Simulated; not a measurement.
**TiGa$_{3}$: how the free axis answers a strain**

TiGa$_{3}$, I4/mmm, a = 3.761 Å, c = 8.732 Å. The structure is a COD entry; whether it is the stable form wasn't checked. The program: r2SCAN, PAW, 500 eV, Γ-centred 10×10×4 mesh on 8 atoms, Gaussian smearing 0.10 eV; no spin polarisation. Series: biaxial strain in the a-b plane, c and atoms relaxed; x is the strain in per cent. y is the change of c in per cent of 8.732 Å.

| x (%) | y (%) |
| --- | --- |
| -3.0 | ? |
| -2.0 | 1.01 |
| -1.0 | 0.49 |
| 0.0 | 0.00 |
| 1.0 | -0.52 |
| 2.0 | -0.99 |
| 3.0 | -1.47 |

Problem. Fit y = c1 x + c2 x² to the other rows, say what c1 measures, and predict the missing y.

Solution. Least squares on the rows shown. y = −0.4996 x + 0.002692 x². With no stress along c, c1 = −2C13/C33 = -0.500. At x = -3.0 the fit asked for gives 1.52 %. The run gave 1.47 %, so the fit is 0.05 % too high, 1.7 % of the span of the series, against an rms of 0.01 % on the fitted rows. The row lies outside the fitted range. With a term in x³ added, a fit to the same known rows predicts 1.49 %, which recovers part of the miss; the known rows don't hold the rest.

Wall time of the runs with 8 atoms in the input, where recorded: r2SCAN single point, 30 s; r2SCAN cell relaxation (6 runs), 96 s to 1.9 min each. They ran on one thread of Intel Xeon 6975P-C (Granite Rapids). This isn't a like-for-like benchmark. The hosts were shared with other jobs. The program was a development build.
